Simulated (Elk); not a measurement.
EuCd: Fourier components of the all-electron density

```
CELL_PARAMETERS angstrom
3.91685 0.00000 0.00000
0.00000 3.91685 0.00000
0.00000 0.00000 3.91685
ATOMIC_POSITIONS crystal
Eu 0.50000 0.50000 0.50000
Cd 0.00000 0.00000 0.00000
```

Atom numbers follow the list: Eu1, Cd2.

The cell is the one relaxed in the Materials Project (mp-580236), not relaxed further here; entries there can be hypothetical.

Where the f shell is localised, expect the real compound to differ from this run without U.

Runs of this kind can end on a higher state of the open shell or of the magnetic order, so this needn't be the ground state of the method.

Spin–orbit coupling is left out, though it moves levels of the heavy atoms by tenths of an eV or more.

These are results of DFT, PBE, all-electron APW+lo, Dirac cores, scalar-relativistic bands in Elk 11.2.3 with local patches, not measurements.

Numerical set-up: a Γ-centred 9×9×9 k mesh, Fermi–Dirac smearing of 0.0816 eV, R·Kmax = 8 on the mean sphere radius, lmax = 10, spin-polarised from start moments Eu1 up, ending with a cell moment of 7.16 μB; no run of a second program bears this one out, and levels, gaps and moments can depend on Elk's basis and start.

|F| is in electrons for the cell listed above (2 atoms), for atoms at rest (no thermal factor, no anomalous dispersion); h k l refer to that cell's reciprocal vectors, one member of each set of equal d and |F|.

```csv
h k l,count,d (Å),sin θ/λ (1/Å),F modulus (e)
0 1 0,6,3.9169,0.128,?
0 1 -1,12,2.7696,0.181,92.98
1 -1 -1,8,2.2614,0.221,?
2 0 0,6,1.9584,0.255,83.50
1 0 2,24,1.7517,0.285,12.00
2 -1 -1,24,1.5990,0.313,?
2 -2 0,12,1.3848,0.361,71.62
2 1 -2,24,1.3056,0.383,10.99
3 0 0,6,1.3056,0.383,10.97
3 0 1,24,1.2386,0.404,67.47
3 1 -1,24,1.1810,0.423,10.60
2 2 2,8,1.1307,0.442,64.08
```

Fill in the row 2 -1 -1.

|F| = 76.80 e.

Fill in the row 1 -1 -1.

|F| = 12.79 e.

Fill in the row 0 1 0.

|F| = 13.46 e.

What is F(000)?

The number of electrons in the cell, 111.

Cost: the Elk run behind this (2 atoms in its input) took 2.2 min of wall time on one thread (processor not recorded).
